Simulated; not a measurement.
Space group Pnnm (No. 58). a = 4.519 Å, b = 5.279 Å, c = 3.006 Å, α = 90.00°, β = 90.00°, γ = 90.00°
```json
{"atom": "Fe", "site": "2a", "symmetry": "..2/m", "x": "0.0000", "y": "0.0000", "z": "0.0000"}
{"atom": "B", "site": "4g", "symmetry": "..m", "x": "0.2491", "y": "0.3129", "z": "0.0000"}
{"atom": "B", "site": "4g", "symmetry": "..m", "x": "0.3389", "y": "0.1269", "z": "0.5000"}
```

Equation of state of this FeB4 structure (not necessarily the ground state), with shape and atoms relaxed at each volume where symmetry leaves them free. It has no gap at any of these volumes. Theory: DFT PBE, scalar-relativistic, plane waves, PAW.

Settings: cutoff 420 eV, Γ-centred mesh 8×8×12 on the computed 10-atom cell, Gaussian smearing of 0.10 eV; no spin polarisation.

| V (Å³/atom) | E − E(largest V) (meV/atom) | P (GPa) |
| --- | --- | --- |
| 6.309 | 54.71 | 43.94 |
| 6.524 | 5.15 | 30.34 |
| 6.739 | -27.47 | 18.67 |
| 6.954 | -45.56 | 8.62 |
| 7.169 | -51.13 | -0.03 |
| 7.385 | -45.92 | -7.48 |
| 7.600 | -31.46 | -13.86 |
| 7.886 | 0.00 | -20.99 |

Problem. Fit a third-order Birch–Murnaghan equation to E(V).

Solution. V0 = 7.17 Å³/atom, B0 = 267 GPa, B0' = 4.0.

Spin polarisation was left out, and a magnetic state may lie lower.

Cost: 8 runs of about 27 core-minutes in all, on Arm Neoverse V1 (shared hosts).